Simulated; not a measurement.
# Cu3Pt: the cost of one run

Program: an electronic-structure code. Level of theory: DFT PBE, scalar-relativistic, plane waves, PAW. These are calculated values, not measurements.

1 further run of the same task is left out (set aside as unsound or not needed).

## 1. The structure to begin with

It takes space group Pm-3m (No. 221, cubic). Conventional cell: a = 3.710 Å, b = 3.710 Å, c = 3.710 Å, α = 90.00°, β = 90.00°, γ = 90.00°. Cu (site symmetry 4/mmm) has 8 Cu at 2.62 Å and 4 Pt at 2.62 Å as nearest neighbours. Pt (site symmetry m-3m) has 12 Cu at 2.62 Å as nearest neighbours.

Structure file:

```cif
data_structure
_symmetry_space_group_name_H-M 'P 1'
_symmetry_Int_Tables_number 1
_cell_length_a 3.7100
_cell_length_b 3.7100
_cell_length_c 3.7100
_cell_angle_alpha 90.000
_cell_angle_beta 90.000
_cell_angle_gamma 90.000
_cell_volume 51.06
loop_
_atom_site_label
_atom_site_type_symbol
_atom_site_fract_x
_atom_site_fract_y
_atom_site_fract_z
_atom_site_occupancy
Cu1 Cu 0.00000 0.50000 0.50000 1
Cu2 Cu 0.50000 0.00000 0.50000 1
Cu3 Cu 0.50000 0.50000 0.00000 1
Pt1 Pt 0.00000 0.00000 0.00000 1
```

The structure comes from the Crystallography Open Database.

## 2. A single atom displaced

What differs from the listed cell: atom 3 (Cu) moved by 0.38 Å.

input.yaml reads:

```yaml
crystal:
  lattice:
    - [3.71, 0.0, 0.0]
    - [0.0, 3.71, 0.0]
    - [0.0, 0.0, 3.71]
  atoms:
    - { symbol: Cu, position: [0.0, 0.5, 0.5] }
    - { symbol: Cu, position: [0.5, 0.0, 0.5] }
    - { symbol: Cu, position: [0.6010781671, 0.5, 0.0] }
    - { symbol: Pt, position: [0.0, 0.0, 0.0] }
basis:
  ecutwfc: 420
kpoints:
  mp_grid: { grid: [10, 10, 10] }
hamiltonian:
  xc: pbe
scf:
  occupations: { method: gaussian, width: 0.1 }
output:
  forces: true
  stress: true
  eigenvalues: true
```

What time and memory should one allow on 1 thread of an Arm CPU, shared host?

About 34 s, with a peak of 0.57 GiB.
